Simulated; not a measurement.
# WN: what changed settings do, part 2 of 2

The task: vary one input for WN at random, run each variation, and where one fails, undo its changes one group at a time.

DFT PBE, scalar-relativistic, plane waves, PAW for the reference; the trials change it, as their inputs show. Earlier steps stand in the parts before.

These settings were drawn at random to show what each does; none of the numbers is a converged property of the crystal.

The input of step 2, to which the differences refer:

```yaml
crystal:
  lattice:
    - [2.8760344277, 0.0, 0.0]
    - [-1.4380172138, 2.4907188765, 0.0]
    - [0.0, 0.0, 2.908033]
  atoms:
    - { symbol: W, position: [0.0, 0.0, 0.5] }
    - { symbol: "N", position: [0.66666667, 0.33333333, 0.0] }
basis:
  ecutwfc: 420
kpoints:
  mp_grid: { grid: [6, 6, 6] }
hamiltonian:
  xc: pbe
scf:
  occupations: { method: gaussian, width: 0.1 }
output:
  forces: true
  stress: true
  eigenvalues: true
```

**10. Trial 6**

Contents of input.yaml:

```yaml
crystal:
  lattice:
    - [2.8760344277, 0.0, 0.0]
    - [-1.4380172138, 2.4907188765, 0.0]
    - [0.0, 0.0, 2.908033]
  atoms:
    - { symbol: W, position: [0.0, 0.0, 0.5] }
    - { symbol: "N", position: [0.6666666667, 0.3333333333, 0.0] }
basis:
  ecutwfc: 250
kpoints:
  mp_grid: { grid: [1, 2, 3] }
hamiltonian:
  xc: r2scan
scf:
  occupations: { method: gaussian, width: 0.1 }
  max_iter: 80
  convergence: { dr2_threshold: "1e-4 eV" }
output:
  forces: true
  stress: true
  eigenvalues: true
```

Launch:

```sh
$ dft run input.yaml --threads 1 --pin off --max-ram 1331MiB --backend cpu --events-out ev --progress --plain --runs-dir out
```

What it wrote, shortened:

```text
Warning: basis.ecutwfc = 250 eV is below the records' recommended 500 eV, and the density's cutoff is lower with it unless basis.ecutrho_ratio is high enough to keep the records' density cutoff: compare with a run at a higher cutoff
Warning: crystal.symmetry: narrowed to the stabiliser of the k-point mesh — unitary ops 12 → 4; excluded 8 operations that carry a point of the 1×2×3 mesh (shift [0, 0, 0]) off the mesh (the run samples exactly the mesh kpoints.mp_grid names, as under crystal.symmetry.detect: false, and [...]
Warning: scf.convergence.dr2_threshold = 1e-4 eV is looser than this run's default, which is 1e-7 eV or tighter. The error in the forces grows as the threshold's square root, so leave the key out unless less accurate forces are enough
Warning: output.stress: scf.convergence.dr2_threshold = 1e-4 eV is looser than the 2e-10 eV advised for a printed stress (1e-10 eV for each atom of the cell: 2). What an SCF threshold leaves in a stress goes as its square root, and in the free energy as the threshold itself, and one [...]
Warning: RAYON_NUM_THREADS=1 ignored (pool sized by the plan → 1); use --threads N
[...]
Pseudopotentials: kind: paw
Pseudopotential: W, paw, valence charge 14, recommended cutoff 500 eV (meta_gga), W.paw
Pseudopotential: N, paw, valence charge 5, recommended cutoff 500 eV (meta_gga), N.paw
Functional definition: r2SCAN
[...]
Crystal: 2 atoms, lattice volume = 20.831 Å³
Basis set: ecut = 250 eV, 199 PW (Γ), exchange–correlation on 60×60×60 points (64 copies of the dense FFT grid, shifted against one another)
Bands: 14, of which v1, the nominal top of the filled ones, is band 10 counted from 1 (9 counted from 0)
Symmetry: 4 space group operations
k-points: 4 of 6
[...]
SCF iter   1: F=—  HF=-10779.620286 eV  |F-HF|=—  |Δ(HF+E_count)|=         —  Δρ=7.18e-2  dr2=7.00e-1  dr2_τ=1.76e-1  ethr=1.77e-3  ⟨swp⟩=5.0  Hψ=286  notcnv=0
[...]
SCF iter   6: F=-10779.711297 eV  HF=-10779.711294 eV  |F-HF|=3.21e-6  |Δ(HF+E_count)|=   1.64e-5  Δρ=2.45e-4  dr2=5.16e-6  dr2_τ=3.04e-7  ethr=2.62e-7  ⟨swp⟩=7.8  Hψ=246  notcnv=0
[...]
SCF converged after 6 iterations
Free energy (F): -10779.711297 eV
[...]
E sigma→0 (E₀):  -10779.701894 eV
Entropy (-TS):   -0.018806 eV (-9.403 meV/atom)
Fermi energy:    21.244145 eV
[...]
--- Forces (eV/Å), atoms counted from 1 ---
  atom   1  W     -0.00000000    -0.38742613     0.00000000
  atom   2  N      0.00000000     0.38656324     0.00000000
[...]
--- Stress (GPa, compression-positive) ---
       32.542686      -0.000000       0.000000
       -0.000000      -2.868860       0.000000
        0.000000       0.000000     -23.192789
  P = ⅓ Tr σ = 2.1603 GPa (21.603 kbar)
--- Band table (eV) ---
  k-point 0: bands = ["-55.1427", "-18.8658", "-18.3904", "-17.8944", "2.0961", "16.0372", "16.2832", "16.3995", "18.1065", "23.8202", "23.8651", "24.3028", "24.3116", "24.3234"]
[...]
```

Wall time 1.6 s (1 thread of an x86-64 CPU, shared host); peak memory 0.28 GiB.

The run converges in 6 SCF iterations on 4 irreducible k-points: pressure 2.16 GPa, largest force 0.387 eV/Å, no gap on the mesh. It warns that the cutoff lies under the recommended one; that the SCF threshold is loose for the forces; that the mesh lowers the symmetry; that the typed SCF threshold is loose for the stress.

**11. Trial 7**

input.yaml: that of step 2 with these lines changed.

```diff
@@ -7,3 +7,3 @@
     - { symbol: W, position: [0.0, 0.0, 0.5] }
-    - { symbol: "N", position: [0.66666667, 0.33333333, 0.0] }
+    - { symbol: "N", position: [0.6666666667, 0.3333333333, 0.0] }
 basis:
@@ -15,3 +15,3 @@
 scf:
-  occupations: { method: gaussian, width: 0.1 }
+  occupations: { method: fermi_dirac, width: "300 K" }
 output:
```

Launch:

```sh
$ dft run input.yaml --threads 1 --pin off --max-ram 1331MiB --backend cpu --events-out ev --progress --plain --runs-dir out
```

What it wrote, shortened:

```text
Warning: RAYON_NUM_THREADS=1 ignored (pool sized by the plan → 1); use --threads N
[...]
Pseudopotentials: kind: paw
Pseudopotential: W, paw, valence charge 14, recommended cutoff 420 eV (normal), W.paw
Pseudopotential: N, paw, valence charge 5, recommended cutoff 420 eV (normal), N.paw
Functional definition: PBE
[...]
Crystal: 2 atoms, lattice volume = 20.831 Å³
Basis set: ecut = 420 eV, 405 PW (Γ), exchange–correlation on 40×40×40 points (8 copies of the dense FFT grid, shifted against one another)
Bands: 14, of which v1, the nominal top of the filled ones, is band 10 counted from 1 (9 counted from 0)
Symmetry: 12 space group operations
Space group: P-6m2 (ITA 187), of the structure as read, at distance tolerance 2.8e-5 Å
k-points: 28 of 216 (time reversal used)
[...]
SCF iter   1: F=—  HF=-10768.941147 eV  |F-HF|=—  |Δ(HF+E_count)|=         —  Δρ=1.54e-2  dr2=4.30e-2  ethr=1.77e-3  ⟨swp⟩=5.9  Hψ=1986  notcnv=0
[...]
SCF iter   6: F=-10768.931940 eV  HF=-10768.931940 eV  |F-HF|=1.56e-9  |Δ(HF+E_count)|=   9.61e-9  Δρ=4.84e-6  dr2=3.75e-9  ethr=3.67e-10  ⟨swp⟩=4.3  Hψ=1628  notcnv=0
[...]
SCF converged after 6 iterations
Free energy (F): -10768.931940 eV
[...]
E sigma→0 (E₀):  -10768.928891 eV
Entropy (-TS):   -0.006097 eV (-3.048 meV/atom)
Fermi energy:    22.410181 eV
[...]
--- Forces (eV/Å), atoms counted from 1 ---
  atom   1  W     -0.00000000     0.00000000     0.00000000
  atom   2  N     -0.00000000    -0.00000000     0.00000000
[...]
--- Stress (GPa, compression-positive) ---
       -2.745234       0.000000       0.000000
        0.000000      -2.745234       0.000000
        0.000000       0.000000      -1.542348
  P = ⅓ Tr σ = -2.3443 GPa (-23.443 kbar)
--- Band table (eV; the first three rows and the last of 28) ---
  k-point 0: bands = ["-53.2514", "-17.5149", "-17.0501", "-17.0501", "3.1046", "16.1969", "16.4691", "16.4691", "17.9005", "23.5356", "23.8151", "23.8151", "23.9904", "23.9904"]
[...]
```

Run time: 1.8 s. Hardware: 1 thread of an x86-64 CPU, shared host; peak memory 0.29 GiB.

The run converges in 6 SCF iterations on 28 irreducible k-points: energy 0.36 meV per atom above the reference, pressure -2.34 GPa, no gap on the mesh.

**12. Summary of the trials**

What follows sums up all 2 parts.

| trial | keys drawn | first outcome | set back | last run, energy against the reference (per atom) | its CPU time |
| --- | --- | --- | --- | --- | --- |
| 1 | the structure, the wavefunction cutoff, the k-points, the search for lower states, the task | converged | none | 1.08 eV | 1.5 s |
| 2 | the Hubbard term, the band count, the structure, the dispersion correction, the k-points, the grid and accuracy keys | refused | the band count | n/a | 7.1 s |
| 3 | the wavefunction cutoff, the k-points, the mixing, the occupations, the task | converged | none | 183 meV | 1.3 s |
| 4 | the spin settings, an unknown key | refused | an unknown key | 0.00 meV | 4.2 s |
| 5 | the charge, the density cutoff | converged | none | n/a | 2.6 s |
| 6 | the wavefunction cutoff, the SCF limits, the k-points, the functional | converged | none | n/a | 1.6 s |
| 7 | the occupations | converged | none | 0.36 meV | 1.7 s |

Of the 7 drawn inputs in this table 5 converged at once. Energies (at zero smearing) are compared only where functional, U, dispersion, potentials, charge, fields and number of atoms are the reference's. The inputs are trials, many of them unsound on purpose. Their numbers show the effect of the settings and aren't properties of the material.
